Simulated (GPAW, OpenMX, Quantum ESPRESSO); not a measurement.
## Pd2Au3: programs and potentials compared

```
Au Pd
1.0
     2.85245    0.00000    0.00000
    -1.42623    2.47030    0.00000
     0.00000    0.00000   24.22373
Au Pd
3 2
Direct
  0.66667 0.33333 0.30961
  0.33333 0.66667 0.50000
  0.00000 0.00000 0.69039
  0.00000 0.00000 0.40481
  0.66667 0.33333 0.59519
```

Alike in all runs: functional PBE; k mesh 11 × 11 × 1; occupations fermi-dirac, width 0.05 eV; no spin polarisation; no spin-orbit coupling.

```csv
program and potentials,plane-wave cutoff (eV),notes,largest force (eV/Å)
"Quantum ESPRESSO, unnamed-code NC SR PBE",1116,18.6 valence electrons an atom on average,0.271
"GPAW, GPAW PAW data sets (gpaw-data 1.2.1)",450,13 valence electrons an atom on average,?
"OpenMX, OpenMX 2013 PBE set, Au7.0-s3p2d2f1, Pd7.0-s3p2d2, grid cutoff 400 Ry",-,atomic basis; 16.6 valence electrons an atom on average,0.405
```

**Question.** Estimate from the other rows what the run with GPAW, GPAW PAW data sets (gpaw-data 1.2.1) gave.

**Answer.** Largest force 0.331 eV/Å. The other rows, which needn't bracket it: largest force 0.271 to 0.405.

Wall time: Quantum ESPRESSO, 7.4 min on one thread of Arm Neoverse V1. Time covers all that its run computed. The hosts were shared with other jobs. Quantum ESPRESSO was version 7.5.
